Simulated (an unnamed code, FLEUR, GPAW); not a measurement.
# RbAu: 3 runs at one level of theory

```
Au Rb
1.0
     4.09800    0.00000    0.00000
     0.00000    4.09800    0.00000
     0.00000    0.00000    4.09800
Au Rb
1 1
Direct
  0.00000 0.00000 0.00000
  0.50000 0.50000 0.50000
```

Alike in all runs: task band structure; functional PBEsol; k mesh 7 × 7 × 7; occupations fermi-dirac, width 0.05 eV; no spin polarisation; no spin-orbit coupling. Pressure is positive in compression and, in plane waves, holds the error of the finite cutoff. Gaps are the smaller of the mesh's and the band path's.

```tsv
program and potentials	plane-wave cutoff (eV)	notes	band gap (eV)	pressure (GPa)
GPAW, PAW data sets generated for this functional	600	-	0.11	-0.73
unnamed code, all-electron LAPW, scalar-relativistic	-	-	?	?
FLEUR, all-electron, FLAPW	-	-	0.16	-
```

Question: Estimate from the other rows what the run with the unnamed code, all-electron LAPW, scalar-relativistic gave.

Answer: Band gap 0.15 eV; pressure -0.79 GPa. The other rows, which needn't bracket it: band gap 0.11 to 0.16; pressure -0.73.

Run times: 3 timed runs behind this (inputs of 2 atoms) needed 14 to 58 s of wall time each, on one thread of various Arm Neoverse and Intel Xeon processors. The hosts were shared, and the unnamed code was a development build.
